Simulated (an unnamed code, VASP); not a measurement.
# One calculation of ScAl2, two programs

```
CELL_PARAMETERS angstrom
0.00000 3.77765 3.77765
3.77765 0.00000 3.77765
3.77765 3.77765 0.00000
ATOMIC_POSITIONS crystal
Sc 0.50000 0.50000 0.50000
Sc 0.75000 0.75000 0.75000
Al 0.12500 0.12500 0.12500
Al 0.62500 0.12500 0.12500
Al 0.12500 0.62500 0.12500
Al 0.12500 0.12500 0.62500
```

Alike in both runs: task single point; functional LDA; k mesh 8 × 8 × 8; occupations gaussian, width 0.1 eV; no spin polarisation.

|  | VASP | unnamed code |
| --- | --- | --- |
| version | VASP 6.6.1 | unnamed code |
| potentials or method | VASP PAW LDA potentials, release 64 (Sc_sv, Al) | scalar-relativistic, plane waves, PAW |
| plane-wave cutoff (eV) | 520 | 420 |
| valence electrons in the cell | 34 | 34 |

|  | VASP | unnamed code | unnamed code less VASP |
| --- | --- | --- | --- |
| gap on the k mesh at the Fermi level (eV) | none | none | - |
| pressure (GPa) | -3.6 | -3.7 | -0.13 |

A gap of «none» marks a metal or a gap that the smearing closes.

Time and hardware:

|  | VASP | unnamed code |
| --- | --- | --- |
| wall time | not given | 3.8 s |
| run on | 1 core | 1 thread |
| processor | Intel Xeon Platinum 8488C (Sapphire Rapids) | Intel Xeon at 2.7 GHz |
| launch command | `mpirun -np 1 vasp_std > vasp.out` | `dft run input.yaml --threads 1 --pin off --max-ram 2560MiB --backend cpu --events-out ev --progress --plain --runs-dir out` |

Each run was timed once on a host shared with other jobs, which can slow it. A run may also have computed things that aren't shown. The unnamed code was a development build. These times show the scale of the cost.
